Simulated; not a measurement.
A plane-wave DFT run (scalar-relativistic PAW potentials unless the input names others): input and command.

```yaml
crystal:
  lattice:
    - [11.6, 0.0, 0.0]
    - [0.0, 9.3, 0.0]
    - [0.0, 0.0, 3.1541341176]
  atoms:
    - { symbol: Sc, position: [0.394118587, 0.5, 0.0], spin: 1.5 }
    - { symbol: Sc, position: [0.605881413, 0.5, 0.5], spin: 1.5 }
basis:
  ecutwfc: "20 eV"
kpoints:
  mp_grid: { grid: [1, 1, 21] }
hamiltonian:
  xc: pbe
scf:
  occupations: { method: gaussian, width: 0.05 }
  max_iter: 100
output:
  forces: true
  eigenvalues: true
  stress: true
magnetization:
  spin_polarized: true
```

```bash
dft run input.yaml --threads 2 --pin off --max-ram 5120MiB --backend cpu --events-out ev --progress --plain --runs-dir out
```

Abridged log:
```
Warning: where an SCF of this run starts from atoms to list the orders of its open shells, Sc (sites 0, 1, from 0) starts with 1.00 μB on its 3d shell, in the place of the 1.50 μB that the deck gives it: its open shells can hold no more by Hund's first rule. To start from spheres of the given moment, type scf.initial_density.shell_occupations: []
Pseudopotentials: kind: paw
Pseudopotential: Sc, paw, valence charge 11, recommended cutoff 420 eV (normal)
Functional definition: PBE
Crystal: 2 atoms, lattice volume = 340.268 Å³
Basis set: ecut = 20 eV, 69 PW (Γ), exchange–correlation on 36×30×16 points (8 copies of the dense FFT grid, shifted against one another)
Bands: 17, of which v1, the nominal top of the filled ones, is band 11 counted from 1 (10 counted from 0)
Symmetry: 8 space group operations
Space group: Pmma (ITA 51), of the structure as read, at distance tolerance 7.0e-5 Å
Magnetic group: BNS 51.289 (UNI 387), of the structure as read, at distance tolerance 7.0e-5 Å
k-points: 11 of 21
Initial density: superposition of atomic densities (neutral atoms: chi_scale 0, normalization atom)
Starting moments: Σ|m| = 3 μB on 2 of 2 sites
Initial wavefunctions: pseudopotential atomic-orbital guess
Functional: x = pbe(κ = 0.804, μ = 0.21951497), c = pbe(β = 0.06672455)
SCF iter   1: F=—  HF=-3758.717829 eV  |F-HF|=—  |Δ(HF+E_count)|=         —  Δρ=1.90e-1 (↑1.90e-1 ↓1.64e-1) dr2=8.07e2  dr2_m=6.21e-1  M=0.028 μB ∫|m|=0.108 μB  β_m=0.30  ethr=3.10e-3  ⟨swp⟩=4.8  Hψ=1868  notcnv=0
Mixer restart at iter 1: flushing history
spin=Collinear: LDOS preconditioning applied to the charge; magnetization (m = ρ↑ − ρ↓) channel mixes plain (no charge-response kernel on spin).
SCF iter   2: F=—  HF=-3499.564458 eV  |F-HF|=—  |Δ(HF+E_count)|=    2.59e2  Δρ=1.37e-1 (↑1.37e-1 ↓1.19e-1) dr2=3.88e2  dr2_m=3.08e-1  M=-0.097 μB ∫|m|=0.186 μB  β_m=0.65  ethr=3.10e-3  ⟨swp⟩=4.0  Hψ=1229  notcnv=0  defer=18
spin=Collinear: Resta preconditioning applied to the charge; magnetization (m = ρ↑ − ρ↓) channel mixes plain (no charge-response kernel on spin).
SCF iter   3: F=—  HF=-3221.052049 eV  |F-HF|=—  |Δ(HF+E_count)|=    2.79e2  Δρ=2.10e-2 (↑2.10e-2 ↓2.05e-2) dr2=9.03e1  dr2_m=1.35e-3  M=-0.019 μB ∫|m|=0.127 μB  β_m=0.55  ethr=3.10e-3  ⟨swp⟩=4.3  Hψ=1247  notcnv=0  defer=24
SCF iter   4: F=—  HF=-3201.663073 eV  |F-HF|=—  |Δ(HF+E_count)|=    1.94e1  Δρ=1.23e-2 (↑1.23e-2 ↓1.23e-2) dr2=1.53e1  dr2_m=1.66e-3  M=-0.004 μB ∫|m|=0.077 μB  β_m=0.78  ethr=3.10e-3  ⟨swp⟩=5.0  Hψ=1372  notcnv=0  defer=18
SCF iter   5: F=—  HF=-3193.846614 eV  |F-HF|=—  |Δ(HF+E_count)|=    7.82e0  Δρ=5.17e-3 (↑5.04e-3 ↓5.17e-3) dr2=4.45e0  dr2_m=2.54e-4  M=0.026 μB ∫|m|=0.050 μB  β_m=0.88  ethr=3.10e-3  ⟨swp⟩=5.2  Hψ=1096  notcnv=0  defer=29
SCF iter   6: F=—  HF=-3192.018948 eV  |F-HF|=—  |Δ(HF+E_count)|=    1.83e0  Δρ=2.50e-3 (↑2.43e-3 ↓2.50e-3) dr2=1.53e0  dr2_m=2.85e-5  M=0.048 μB ∫|m|=0.060 μB  β_m=0.94  ethr=3.10e-3  ⟨swp⟩=6.3  Hψ=1018  notcnv=0  defer=32
SCF iter   7: F=—  HF=-3191.370658 eV  |F-HF|=—  |Δ(HF+E_count)|=   6.48e-1  Δρ=1.46e-3 (↑1.46e-3 ↓1.17e-3) dr2=4.60e-1  dr2_m=1.49e-4  M=-0.016 μB ∫|m|=0.045 μB  β_m=0.97  ethr=3.10e-3  ⟨swp⟩=3.5  Hψ=675  notcnv=0  defer=31
SCF iter   8: F=—  HF=-3191.224911 eV  |F-HF|=—  |Δ(HF+E_count)|=   1.46e-1  Δρ=2.97e-4 (↑2.63e-4 ↓2.97e-4) dr2=1.78e-2  dr2_m=5.15e-6  M=-0.064 μB ∫|m|=0.071 μB  β_m=0.98  ethr=2.09e-3  ⟨swp⟩=3.5  Hψ=680  notcnv=0  defer=33
   ...
SCF iter  16: F=—  HF=-3192.870077 eV  |F-HF|=—  |Δ(HF+E_count)|=   2.42e-5  Δρ=2.83e-4 (↑2.83e-4 ↓2.00e-4) dr2=1.58e-3  dr2_m=3.33e-5  M=-0.053 μB ∫|m|=0.053 μB  β_m=0.36  ethr=1.36e-7  ⟨swp⟩=2.0  Hψ=429  notcnv=0  defer=33
SCF iter  17: F=—  HF=-3192.869996 eV  |F-HF|=—  |Δ(HF+E_count)|=   8.15e-5  Δρ=1.95e-4 (↑1.95e-4 ↓1.39e-4) dr2=7.53e-4  dr2_m=1.74e-5  M=-0.043 μB ∫|m|=0.043 μB  β_m=0.41  ethr=1.36e-7  ⟨swp⟩=2.5  Hψ=552  notcnv=0  defer=33
SCF iter  18: F=—  HF=-3192.869942 eV  |F-HF|=—  |Δ(HF+E_count)|=   5.39e-5  Δρ=6.01e-5 (↑6.01e-5 ↓4.35e-5) dr2=4.94e-5  dr2_m=3.82e-6  M=-0.025 μB ∫|m|=0.025 μB  β_m=0.70  ethr=1.36e-7  ⟨swp⟩=3.0  Hψ=664  notcnv=0  defer=33
SCF iter  19: F=—  HF=-3192.869963 eV  |F-HF|=—  |Δ(HF+E_count)|=   2.07e-5  Δρ=2.11e-5 (↑2.11e-5 ↓1.99e-5) dr2=2.68e-7  dr2_m=1.28e-6  M=-0.016 μB ∫|m|=0.016 μB  β_m=0.85  ethr=1.36e-7  ⟨swp⟩=2.4  Hψ=513  notcnv=0  defer=33
SCF iter  20: F=—  HF=-3192.869993 eV  |F-HF|=—  |Δ(HF+E_count)|=   2.99e-5  Δρ=8.26e-6 (↑7.95e-6 ↓8.26e-6) dr2=4.96e-8  dr2_m=1.99e-7  M=-0.006 μB ∫|m|=0.006 μB  β_m=0.93  ethr=1.22e-9  ⟨swp⟩=3.8  Hψ=835  notcnv=0  defer=33
SCF iter  21: F=—  HF=-3192.869995 eV  |F-HF|=—  |Δ(HF+E_count)|=   2.44e-6  Δρ=1.47e-6 (↑1.37e-6 ↓1.47e-6) dr2=9.81e-9  dr2_m=5.75e-9  M=-0.001 μB ∫|m|=0.001 μB  β_m=0.96  ethr=2.25e-10  ⟨swp⟩=3.1  Hψ=751  notcnv=0  defer=33
SCF iter  22: F=—  HF=-3192.869995 eV  |F-HF|=—  |Δ(HF+E_count)|=   7.24e-8  Δρ=2.43e-7 (↑2.43e-7 ↓1.84e-7) dr2=9.03e-10  dr2_m=9.47e-11  M= 0.000 μB ∫|m|=0.000 μB  β_m=0.98  ethr=4.46e-11  ⟨swp⟩=2.7  Hψ=627  notcnv=0  defer=33
SCF iter  23: F=-3192.869995 eV  HF=-3192.869995 eV  |F-HF|=3.59e-11  |Δ(HF+E_count)|=   1.76e-9  Δρ=4.47e-8 (↑4.47e-8 ↓4.34e-8) dr2=1.66e-11  dr2_m=5.29e-12  M= 0.000 μB ∫|m|=0.000 μB  ethr=4.11e-12  ⟨swp⟩=15.6  Hψ=2411  notcnv=0
SCF 1 converged in 23 iterations: F = -3192.869995 eV  dr2 = 1.66e-11
WARN: the starting moments were not kept: the SCF closed with an absolute magnetisation of 2.4e-5 μB, where they sum to 3 μB in size (2 sites). That is at most 0.1 of that sum. Measured as dr2_m measures the in/out step, that magnetisation stands 2.0e-11 eV from none, at or under the dr2_threshold of 1.0e-7 eV: it is no larger than a step whose dr2_m would equal this threshold. The system may hold no moment; this SCF shows only that its start led to no more than that. To try another start: raise the starting moments (crystal.atoms[].spin, magnetization.per_species, magnetization.initial_magnet ...
SCF converged after 23 iterations
Magnetization:  0.0000 μB (11.0000 up, 11.0000 down)
Absolute magnetization: 0.0000 μB (∫|ρ↑−ρ↓|, with the PAW one-centre terms)
Spin contamination: 0.0000 ħ² per cell (⟨S²⟩ above its minimum at these occupations)
Per-site moments (μB) at R_I (Å): [(-8.90331932e-7, 1.20413838), (-8.90331932e-7, 1.20413838)]
Free energy (F): -3192.869995 eV
Harris-Foulkes:  -3192.869995 eV  (|F-HF|=3.59e-11)
Internal energy: -3192.866028 eV  (E = F + TS)
E sigma→0 (E₀):  -3192.868011 eV
Entropy (-TS):   -0.003967 eV (-1.984 meV/atom)
Fermi energy:    -3.089079 eV
--- Forces (eV/Å), atoms counted from 1 ---
  atom   1  Sc   -79.94266916     0.00000000     0.00000000
  atom   2  Sc    79.94266916     0.00000000     0.00000000
--- Stress (GPa, compression-positive) ---
       91.911708       0.000000       0.000000
        0.000000      -9.666235       0.000000
        0.000000       0.000000     120.214291
  P = ⅓ Tr σ = 67.4866 GPa (674.866 kbar)
```

What should be changed?

The fault is a cutoff far too low (basis.ecutwfc: 420 → "20 eV", the first being the value of the sound run). Setting it back cures it. The log, from which this was withheld above, says: «Warning: basis.ecutwfc = 20 eV is below the records' recommended 420 eV, and the density's cutoff is lower with it unless basis.ecutrho_ratio is high enough to keep the records' density cutoff: compare with a run at a higher cutoff» The run converged all the same, with an energy at zero smearing 537.3 eV/atom above the reference's, pressure 67.49 GPa (averaged over a cell that holds vacuum), largest force 79.943 eV/Å, no gap on the mesh, so convergence alone doesn't show that an input is right. A reference run on usual settings, whose relaxation ended at this geometry, converged, and the end of its own relaxation has pressure 0.02 GPa (averaged over a cell that holds vacuum), largest force 0.003 eV/Å, no gap on the mesh.

It took 0.95 s on 2 threads of AMD EPYC 7R43 64-Core Processor (Zen 3) (shared host), peak memory 0.31 GiB.